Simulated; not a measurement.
Computed with DFT PBE+U+D3(BJ), scalar-relativistic, plane waves, PAW.

Structure of V2O5:

```
V O
1.0
    11.53227    0.00000    0.00000
     0.00000    4.41736    0.00000
     0.00000    0.00000    3.57338
V O
4 10
Cartesian
  1.7147 0.5018 -0.1786
  4.0515 3.9156 1.6081
  9.8176 0.5018 -0.1786
  7.4808 3.9156 1.6081
  0.0000 0.0090 3.3946
  5.7661 4.4084 1.6079
  1.6782 2.0864 3.3947
  4.0879 2.3310 1.6081
  9.8540 2.0864 3.3947
  7.4444 2.3310 1.6081
  2.0917 0.0238 1.6080
  3.6744 4.3936 3.3947
  9.4406 0.0238 1.6080
  7.8578 4.3936 3.3947
```

Cutoff 420 eV; k points 4×6×8 on the computed 14-atom cell (Γ-centred); Gaussian smearing, width 0.02 eV; U_eff V 3.25 eV on the d shells (Löwdin-orthogonalised atomic orbitals); no spin polarisation.

Levels along Γ–X–S–Y–Γ–Z–U–R–T–Z | X–U | Y–T | S–R, in eV from a zero inside the gap, sorted by energy at each point. Points in fractions of the primitive reciprocal vectors: Γ (0.000 0.000 0.000), X (0.000 0.000 -0.500), S (-0.500 0.000 -0.500), Y (-0.500 0.000 0.000), Z (0.000 0.500 0.000), U (0.000 0.500 -0.500), R (-0.500 0.500 -0.500), T (-0.500 0.500 0.000).
```tsv
point	k (1/Å, with 2π)	band 53	band 54	band 55	band 56	band 57	band 58	band 59
Γ	0.000	-1.98	-1.83	-1.74	-1.69	1.12	1.20	2.27
-	0.440	-1.80	-1.78	-1.50	-1.48	1.35	1.53	2.18
X	0.879	-1.78	-1.78	-1.63	-1.63	1.54	1.54	2.09
-	1.015	-1.76	-1.76	-1.59	-1.59	1.57	1.57	2.08
S	1.152	-1.75	-1.75	-1.56	-1.56	1.61	1.61	2.07
-	1.591	-1.82	-1.82	-1.50	-1.50	1.46	1.46	2.19
Y	2.031	-1.83	-1.83	-1.75	-1.75	1.15	1.15	2.41
-	2.167	-1.93	-1.80	-1.75	-1.72	1.13	1.18	2.30
Γ	2.303	-1.98	-1.83	-1.74	-1.69	1.12	1.20	2.27
-	2.659	-1.92	-1.70	-1.56	-1.49	1.17	1.26	2.33
Z	3.014	-1.76	-1.48	-1.36	-1.25	1.23	1.31	2.36
-	3.454	-1.34	-1.32	-1.27	-1.23	1.41	1.52	2.24
U	3.893	-1.25	-1.25	-1.12	-1.12	1.56	1.56	2.18
-	4.030	-1.19	-1.19	-1.12	-1.12	1.59	1.59	2.17
R	4.166	-1.14	-1.14	-1.13	-1.13	1.61	1.61	2.15
-	4.606	-1.29	-1.29	-1.24	-1.24	1.47	1.47	2.32
T	5.045	-1.63	-1.63	-1.30	-1.30	1.27	1.27	2.47
-	5.181	-1.76	-1.52	-1.34	-1.26	1.24	1.30	2.41
Z	5.317	-1.76	-1.48	-1.36	-1.25	1.23	1.31	2.36
X	5.317	-1.78	-1.78	-1.63	-1.63	1.54	1.54	2.09
-	5.673	-1.50	-1.50	-1.38	-1.38	1.54	1.54	2.14
U	6.029	-1.25	-1.25	-1.12	-1.12	1.56	1.56	2.18
Y	6.029	-1.83	-1.83	-1.75	-1.75	1.15	1.15	2.41
-	6.384	-1.76	-1.76	-1.53	-1.53	1.21	1.21	2.44
T	6.740	-1.63	-1.63	-1.30	-1.30	1.27	1.27	2.47
S	6.740	-1.75	-1.75	-1.56	-1.56	1.61	1.61	2.07
-	7.096	-1.43	-1.43	-1.38	-1.38	1.61	1.61	2.11
R	7.451	-1.14	-1.14	-1.13	-1.13	1.61	1.61	2.15
```

Cost: 1 run of about 15 core-minutes, on Intel Xeon Processor @ 2.50GHz (Skylake/Cascade Lake) (shared hosts).